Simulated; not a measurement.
Crystal: BaO.

```
Ba O
1.0
     0.00000    2.75000    2.75000
     2.75000    0.00000    2.75000
     2.75000    2.75000    0.00000
Ba O
1 1
Direct
  0.00000 0.00000 0.00000
  0.50000 0.50000 0.50000
```

- Program: an electronic-structure code
- Task: relaxation of cell and atoms
- Functional: BLYP
- Potentials or basis: built-in PAW
- Cutoff: 420 eV (not typed: the program's choice for these potentials)
- k mesh: 8 × 8 × 8
- Occupations: fermi-dirac, width 0.05 eV
- Spin: no spin polarisation

At the start: volume 20.80 Å³/atom.

Q: Where does the relaxation end?

A: It ends after 7 steps and the volume is 22.53 Å³/atom (+8.3 %); space group Fm-3m (No. 225, to 0.05 Å).

Step by step:
```csv
step,energy change (eV),largest force (eV/Å),volume (Å³)
1,0.0000,0.0000,41.59
2,-0.0030,0.0000,47.98
3,-0.0516,0.0000,45.16
4,-0.0528,0.0000,44.82
5,-0.0627,0.0000,44.82
6,-0.0626,0.0000,45.06
7,-0.0631,0.0000,45.06
```

Final structure:
```
CELL_PARAMETERS angstrom
0.00000 2.82431 2.82431
2.82431 0.00000 2.82431
2.82431 2.82431 0.00000
ATOMIC_POSITIONS crystal
Ba 0.00000 0.00000 0.00000
O 0.50000 0.50000 0.50000
```

Caveat: the plane-wave basis is chosen anew once the cell has moved, so the energies of steps on either side of that aren't comparable; the pressure holds a Pulay correction of +0.3 GPa for the finite cutoff; the PAW data sets come from PBE, with cores solved anew for the run's functional, which leaves a small shift of forces and pressure.

The BLYP cell relaxation behind this (2 atoms in its input) took 2 s (wall time) on 2 threads of AMD EPYC 9R45 (Zen 5), with a peak memory of 0.39 GiB. Launch command: `dft run input.yaml --threads 2 --pin off --max-ram 5632MiB --backend cpu --events-out ev --progress --plain --runs-dir out`. The host was shared, so the time is rough. The program was a development build.
